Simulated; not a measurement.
# Th2HN3 (P3m1): zero-pressure volume and bulk modulus with r²SCAN + rVV10

One table from this session's results is given with a row withheld; the runs are named, their logs left out.

Computed with an electronic-structure code (DFT r²SCAN + rVV10, scalar-relativistic, plane waves, PAW, unless a step's input says otherwise).

7 further runs of the same task are left out: 1 that didn't finish, 6 set aside as unsound or not needed.

### The system as given

Symmetry: P3m1, No. 156, trigonal system. Conventional cell: a = 4.021 Å, b = 4.021 Å, c = 6.173 Å, α = 90.00°, β = 90.00°, γ = 120.00°. H (site symmetry 3m) is surrounded by 1 N at 1.03 Å. N (site symmetry 3m) has 4 Th at 2.37 to 2.46 Å as nearest neighbours. Around N (site symmetry 3m) lie 4 Th at 2.30 to 2.41 Å. Around N (site symmetry 3m) lie 1 H at 1.03 Å. Th (site symmetry 3m) is surrounded by 7 N at 2.41 to 2.73 Å. Th (site symmetry 3m) has 4 N at 2.30 to 2.37 Å and 3 H at 2.44 Å as nearest neighbours.

Coordinates:

```cif
data_structure
_symmetry_space_group_name_H-M 'P 1'
_symmetry_Int_Tables_number 1
_cell_length_a 4.0208
_cell_length_b 4.0208
_cell_length_c 6.1726
_cell_angle_alpha 90.000
_cell_angle_beta 90.000
_cell_angle_gamma 120.000
_cell_volume 86.42
loop_
_atom_site_label
_atom_site_type_symbol
_atom_site_fract_x
_atom_site_fract_y
_atom_site_fract_z
_atom_site_occupancy
H1 H 0.00000 0.00000 0.85009 1
N1 N 0.66667 0.33333 0.64871 1
N2 N 0.33333 0.66667 0.35490 1
N3 N 0.00000 0.00000 0.01770 1
Th1 Th 0.66667 0.33333 0.25046 1
Th2 Th 0.33333 0.66667 0.72815 1
```

An earlier run at PBE left this cell at 14.404 Å³/atom and -0.10 GPa (6×6×4 mesh), gap on the mesh 1.40 eV.

Set-up of the first run:

The input, input.yaml:

```yaml
crystal:
  lattice:
    - [4.0208260251, 0.0, 0.0]
    - [-2.0104130125, 3.4821374819, 0.0]
    - [0.0, 0.0, 6.1725752145]
  atoms:
    - { symbol: H, position: [0.0, 0.0, 0.8500853901] }
    - { symbol: "N", position: [0.6666666667, 0.3333333333, 0.6487136241] }
    - { symbol: "N", position: [0.3333333333, 0.6666666667, 0.3549047351] }
    - { symbol: "N", position: [0.0, 0.0, 0.0176953535] }
    - { symbol: Th, position: [0.6666666667, 0.3333333333, 0.2504590946] }
    - { symbol: Th, position: [0.3333333333, 0.6666666667, 0.7281518026] }
basis:
  ecutwfc: 500
  ecutrho_ratio: 4
kpoints:
  mp_grid: { grid: [6, 6, 4] }
hamiltonian:
  xc: r2scan
  dispersion: rvv10
scf:
  occupations: { method: gaussian, width: 0.05 }
output:
  forces: true
  stress: true
  eigenvalues: true
relax:
  f_tol: 0.02
  max_steps: 40
  cell: { stress_tol: 0.2, fix: [volume] }
```

Launch:

```sh
> dft run input.yaml --threads 8 --pin off --max-ram 12288MiB --backend cpu --events-out ev --progress --plain --runs-dir out
```

Among the steps run: At the given cell; Stepping to 14.207 Å³/atom; Stepping to 14.126 Å³/atom; Volume × 0.98 of the new zero; Volume × 1.02 of the new zero; Volume × 1.04 of the new zero; Volume × 1.06 of the new zero.

One table of the session follows, with a row left open; its other results are not shown here.

It belongs to the step «Energy and pressure against volume». 

```
volume (Å³/atom)  energy (meV/atom)  pressure (GPa)
          13.844               2.06            2.37
          14.126               0.00            0.01
          14.409                  ?               ?
          14.691               7.28           -3.97
          14.974              15.70           -5.55
```

Q: Estimate the row for volume (Å³/atom) = 14.409 from the others.

Worked estimate for «energy (meV/atom)». A straight line through the neighbours (14.126, 0.00) and (14.691, 7.28) gives 0.00 + (7.28 − 0.00) × (14.409 − 14.126) / (14.691 − 14.126) = 3.65; a parabola fitted to 4 rows on both sides gives 1.90.

The run gave: energy (meV/atom): 1.88; pressure (GPa): -2.11. In «energy (meV/atom)» the line misses by +1.77 and the parabola by +0.02.

Run times: 8 of the runs behind this (inputs of 6 atoms) needed 6.5 to 29 s of wall time each (median 22 s), on 8 threads of Arm Neoverse V1. Among them: PBE fixed-volume relaxation, 6.5 s. The hosts were shared, so the times are rough. The program was a development build.
